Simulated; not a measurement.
## MnRh: energy less free atoms and pressure against volume scale

Periodic Kohn-Sham DFT of a crystal at fixed atoms, scaled to volume_scale times the given cell; pressure positive in compression, energy less spherical unpolarised free atoms, largest_vzz the field gradient of largest size among the nuclei. The results are calculated, by an electronic-structure code.

The cell before it is scaled or strained (space group Pm-3m, No. 221):
```
CELL_PARAMETERS angstrom
3.04400 0.00000 0.00000
0.00000 3.04400 0.00000
0.00000 0.00000 3.04400
ATOMIC_POSITIONS crystal
Mn 0.00000 0.00000 0.00000
Rh 0.50000 0.50000 0.50000
```

Settings of every row: method all-electron LAPW; functional PBE; relativity scalar; k mesh 11x11x11; filling fermi-dirac; smearing width 0.03 eV; basis error target 0.25 meV/atom; nucleus gaussian.

Atom:
```csv
element,start moment (bohr magneton)
Mn,4
Rh,0
```

Limits: with one magnetic atom in the cell only parallel moments are possible.

```csv
row,volume scale,V (Å³/atom),energy less free atoms (eV/atom),pressure (GPa),cell moment (bohr magneton)
1,0.9405,13.264,-8.4779,10.391,4.04
2,0.97,13.68,?,?,?
3,1,14.103,-8.4974,-2.192,4.056
4,1.03,14.526,-8.4851,-7.007,4.066
5,1.06,14.949,-8.4613,-10.87,4.098
```

Question: what energy less free atoms and pressure should row 2 give?

Worked fit of energy less free atoms. Take u = (V_r/V)^(2/3) − 1 with V_r = 14.314 Å³ an atom, which is twice the finite (Eulerian) strain; such expansions in the strain, on which the Birch-Murnaghan equation of state is built, carry the rest volume and the bulk modulus. The shown rows have u = 0.0521, 0.00995, -0.00975, -0.02852. Least squares give energy less free atoms = −8.49289 − 0.6154 × u + 17.329 × u² eV/atom; a straight line predicts inner rows, each left out in turn, worse (root mean square 0.017 against 0.00029 eV/atom). The rows lie off it by 0.0000, -0.0001, 0.0001, -0.0001. Its lowest point lies at u = 0.0178, or V = 13.94 Å³ an atom, and the curvature there gives the bulk modulus at fixed shape and fractions, B = (4/9)(1 + u)² E″(u)/V = 183 GPa. The withheld row has u = 0.03066, so the fit gives −8.49289 − 0.6154 × (0.03066) + 17.329 × (0.03066)² = -8.4955 eV/atom.

The calculation gave -8.4958 eV/atom. The fit lies 0.0003 eV/atom (0.83 % of the column's range) above it; its largest miss of a shown row is 0.0001 eV/atom.

Worked fit of pressure. Take u = (V_r/V)^(2/3) − 1 with V_r = 14.314 Å³ an atom, which is twice the finite (Eulerian) strain; such expansions in the strain, on which the Birch-Murnaghan equation of state is built, carry the rest volume and the bulk modulus. The shown rows have u = 0.0521, 0.00995, -0.00975, -0.02852. Least squares give pressure = −4.7092 + 242.339 × u + 912.42 × u² GPa; a straight line predicts inner rows, each left out in turn, worse (root mean square 0.9 against 0.044 GPa). The rows lie off it by -0.002, 0.016, -0.022, 0.009 (root mean square 0.014 GPa). The pressure vanishes at u = 0.0182, or V = 13.93 Å³ an atom, and there the bulk modulus at fixed shape and fractions is B = −V dP/dV = (2/3)(1 + u) dP/du = 187 GPa. The withheld row has u = 0.03066, so the fit gives −4.7092 + 242.339 × (0.03066) + 912.42 × (0.03066)² = 3.579 GPa.

The calculation gave 3.574 GPa. The fit lies 0.005 GPa (0.024 % of the column's range) above it; its largest miss of a shown row is 0.022 GPa.

The other values of row 2: cell moment 4.048 bohr magneton.

Timing: 5 timed runs behind this (inputs of 2 atoms) needed 33 to 42 s of wall time each (median 39 s), on one thread (processor not recorded). The program was a development build.
